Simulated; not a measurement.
**ZrNi under changes of volume**

One of the cells (16.647 Å³/atom); the others are scaled copies at fixed shape and fractional positions:

```xyz
4
Lattice="1.6340 -4.9685 0.0000 1.6340 4.9685 0.0000 0.0000 0.0000 4.1010" Properties=species:S:1:pos:R:3 pbc="T T T"
Zr    1.6340    1.3822    3.0758
Zr    1.6340   -1.3822    1.0252
Ni    1.6340    4.1566    3.0758
Ni    1.6340   -4.1566    1.0252
```

```yaml
Program: an electronic-structure code
Functional: PBEsol
Potentials_or_basis: built-in PAW
Cutoff: "420 eV (not typed: the program's choice for these potentials)"
k_mesh: 9 × 9 × 7
Occupations: fermi-dirac, width 0.05 eV
Spin: collinear spin, ferromagnetic start
Starting_moments: "[0.0, 0.0, 1.0, 1.0] μB"
```

```csv
volume (Å³/atom),energy over the lowest point (meV/atom),pressure (GPa),largest force (eV/Å)
15.648,7.02,5.2,0.121
15.981,0.00,1.6,0.084
16.314,0.02,-1.6,0.055
16.647,6.36,-4.5,0.080
16.980,18.40,-7.0,0.135
17.313,35.57,-9.4,0.185
17.646,?,?,?
```

Problem. What does the run at 17.646 Å³/atom give?

Solution. Energy over the lowest point 57.35 meV/atom; pressure -11.5 GPa; largest force 0.230 eV/Å.

Worked out: A Birch-Murnaghan fit of order 3 (a polynomial in V^(-2/3)) to the other rows has its minimum at 16.15 Å³/atom with B0 = V·E''(V) = 156 GPa and B' = 4.1 at fixed shape and positions, which overstates the stiffness. It gives 57.36 meV/atom at 17.646 Å³/atom, against the run's 57.35, and -dE/dV = -11.5 GPa, against -11.5.

Energies are extrapolated to zero smearing.

Caveats: the PAW data sets come from PBE, with cores solved anew for the run's functional, which leaves a small shift of forces and pressure; the starting moments weren't kept.

Time and hardware: 7 timed runs behind this (PBEsol single point; inputs of 4 atoms) took 21 to 28 s of wall time each (median 23 s), on 2 threads of Arm Neoverse V2. Launch command: `dft run input.yaml --threads 2 --pin off --max-ram 5632MiB --backend cpu --events-out ev --progress --plain --runs-dir out`. The hosts were shared, so the times are rough. The program was a development build.
